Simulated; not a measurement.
Crystal: Sn.

```
Sn
1.0
    -1.89465    1.89465    1.89465
     1.89465   -1.89465    1.89465
     1.89465    1.89465   -1.89465
Sn
1
Direct
  0.00000 0.00000 0.00000
```

This isn't the form of Sn at room conditions, which is tetragonal (white tin).

```yaml
Program: an electronic-structure code
Task: relaxation of cell and atoms
Functional: RPBE
Dispersion: D3(BJ)
Potentials_or_basis: built-in PAW
Cutoff: "420 eV (not typed: the program's choice for these potentials)"
k_mesh: 10 × 10 × 10
Occupations: fermi-dirac, width 0.05 eV
Spin: no spin polarisation
```

At the start: volume 27.20 Å³/atom.

**Question.** How do energy, volume and symmetry change on relaxing?

**Answer.** It ends after 6 steps and the volume is 20.58 Å³/atom (-24.4 %); space group Im-3m (No. 229, to 0.05 Å).

Step by step:
```
step  energy change (eV)  largest force (eV/Å)  volume (Å³)
   1              0.0000                0.0000        27.20
   2             -0.3576                0.0000        23.42
   3             -0.4719                0.0000        20.00
   4             -0.4780                0.0000        20.74
   5             -0.4785                0.0000        20.58
   6             -0.4771                0.0000        20.58
```

Final structure:
```cif
data_structure
_symmetry_space_group_name_H-M 'P 1'
_symmetry_Int_Tables_number 1
_cell_length_a 2.9900
_cell_length_b 2.9900
_cell_length_c 2.9900
_cell_angle_alpha 109.471
_cell_angle_beta 109.471
_cell_angle_gamma 109.471
_cell_volume 20.58
loop_
_atom_site_label
_atom_site_type_symbol
_atom_site_fract_x
_atom_site_fract_y
_atom_site_fract_z
_atom_site_occupancy
Sn1 Sn 0.00000 0.00000 0.00000 1
```

Caveat: the volume moved by over 15 %; the plane-wave basis is chosen anew once the cell has moved, so the energies of steps on either side of that aren't comparable; pairwise dispersion overbinds metals, which lowers pressure and volume; the PAW data sets come from PBE, with cores solved anew for the run's functional, which leaves a small shift of forces and pressure.

Run time: the RPBE+D3(BJ) cell relaxation behind this took 3.1 s (wall time) on 2 threads of Arm Neoverse V2, with a peak memory of 0.29 GiB. The command was `dft run input.yaml --threads 2 --pin off --max-ram 5632MiB --backend cpu --events-out ev --progress --plain --runs-dir out`. The host was shared with other jobs. The program was a development build.
